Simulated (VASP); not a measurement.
BiClO:

```
Bi Cl O
1.0
     3.88551    0.00000    0.00000
     0.00000    3.88551    0.00000
     0.00000    0.00000    7.34890
Bi Cl O
2 2 2
Direct
  0.00000 0.50000 0.67096
  0.50000 0.00000 0.32904
  0.50000 0.00000 0.85280
  0.00000 0.50000 0.14720
  0.50000 0.50000 0.50000
  0.00000 0.00000 0.50000
```

Program: VASP 6.6.1. Alike in all runs: potentials or basis VASP PAW PBE potentials, release 64 (Bi_d, Cl, O); cell as given; cutoff (eV) 520. Hardware: 1 thread of Intel(R) Xeon(R) Platinum 8488C (Sapphire Rapids), on a shared host.

Task: Order these runs on this cell by their wall time, lowest first.
A. task band structure; level PBEsol; spin SOC, no magnetisation; k mesh 5 × 5 × 3; smearing fermi-dirac 0.05 eV
B. task single point; level PBE; spin off; k mesh 7 × 7 × 4; smearing gaussian 0.011 eV
C. task band structure; level BLYP; spin off; k mesh 7 × 7 × 4; smearing fermi-dirac 0.05 eV

Result: B (86 s), C (320 s), A (930 s).
